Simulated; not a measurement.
The system is I.

```
I
1.0
     0.00000    2.36560    3.90984
     2.19225    0.00000    3.90984
     2.19225    2.36560    0.00000
I
1
Cartesian
  0.0000 0.0000 0.0000
```

Base run:

- Program: an electronic-structure code
- Functional: r2SCAN
- Potentials or basis: all-electron LAPW, scalar-relativistic
- Cutoff: 161 eV (chosen from the basis error)
- Basis error allowed: 0.001 eV/atom
- k mesh: 9 × 9 × 9
- Occupations: fermi-dirac, width 0.05 eV
- Spin: no spin polarisation

Its results: pressure 0.0 GPa.

Task: The run is repeated on the same cell with these changes: functional from r2SCAN to revPBE. What comes out?

Result: Pressure 1.5 GPa.

Caveats: an odd number of electrons without spin polarisation forces a metal; a magnetic or distorted state may lie lower.

Timing: of two timed runs behind this, the shorter took 8.4 s of wall time and the longer 8.5 s, on one thread of AMD EPYC 7R43 (Zen 3). The hosts were shared with other jobs. The program was a development build.
